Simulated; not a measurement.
GdCo3B2

**The experiment.** The Crystallography Open Database holds a cell as deposited of hexagonal GdCo3B2 (space group P6/mmm), temperature not stated (1994, doi:10.1063/1.356704): a, c = 5.074, 3.039 Å, 11.29 Å³/atom.

The computed numbers are results of PBE, scalar-relativistic (collinear spin) in a plane-wave PAW code at 420 eV, 6×6×10 k-mesh, Gaussian smearing of 0.05 eV; PAW files: the program's generated set soft_2.

Space group P6/mmm (No. 191). a = 5.029 Å, b = 5.029 Å, c = 3.008 Å, α = 90.00°, β = 90.00°, γ = 120.00°
```
atom  site  symmetry       x       y       z
  Gd    1a     6/mmm  0.0000  0.0000  0.0000
  Co    3g       mmm  0.5000  0.0000  0.5000
   B    2c      -6m2  0.3333  0.6667  0.0000
```

The chain of runs began from a cell as deposited in COD, expanded in volume.

Magnetic state: ferromagnetic, site spin moments Gd 6.93 μB.

The cell above was scaled in volume, and shape and atoms were relaxed at each volume within its symmetry. Energies are counted from the cell above.

The cell is relaxed to zero pressure at this level.

```csv
V (Å³/atom),ΔE (meV/atom),P (GPa),largest moment (μB)
10.37,23.2,13.0,6.91
10.54,11.9,9.0,6.91
10.76,2.9,4.3,6.92
10.98,0.0,0.0,6.93
11.20,2.7,-3.9,6.93
11.42,10.5,-7.4,6.94
11.75,?,?,?
12.08,59.3,-15.9,6.96
```

(1) Fill in the withheld row.

(2) What do the points give for the equilibrium volume, the bulk modulus and its pressure derivative (third-order Birch–Murnaghan)?

Answers:

(1) ΔE (meV/atom): 30.5, P (GPa): -12.0, largest moment (μB): 6.95.

(2) V0 = 10.98 Å³/atom, B0 = 204 GPa, B0′ = 4.3.

B0·V0 = 203.9 GPa × 10.98 Å³ = 13.97 eV/atom sets the scale: near the minimum ΔE ≈ ½ B0 V0 x², with x = V/V0 − 1, and a pressure of 2.0 GPa squeezes the volume by about 1 %. At the ends of the curve: x = −5.5 % predicts 21.0 meV/atom and the run gives 23.2; x = +10.0 % predicts 70.1 meV/atom and the run gives 59.3. The lopsidedness is anharmonic: atoms resist being pushed together more than being pulled apart.

**Comparison.** The computed cell (5.029, 3.008 Å, 10.98 Å³/atom) differs from the database's by −2.8 % in volume, about −0.9 % in length. PBE more often overestimates volumes; a smaller cell is partly the thermal expansion and zero-point motion that the static lattice lacks, roughly 0.6 to 1.4 % in volume at 300 K (room temperature assumed) by Grüneisen's rule, γ·3k_BT/(B0·V0) with γ of 1 to 2.5, too little for this miss.

Without a U the 4f levels of Gd lie too near the Fermi level, so their share of the states there, and what hangs on it, is overstated. No spin–orbit coupling, a notable omission for heavy elements. The run wasn't fully tested for a lower electronic state. Site moments are of spin, integrated over atomic spheres. The run is a metal.

Run times: 8 of the runs behind this (inputs of 6 atoms) took 10 to 25 s of wall time each (median 12 s), on 4 threads of Intel Xeon Gold 6455B (Sapphire Rapids). Launch command: `dft run input.yaml --threads 4 --pin off --max-ram 8192MiB --backend cpu --events-out ev --progress --plain --runs-dir out`. The hosts were shared with other jobs. The program was a development build.
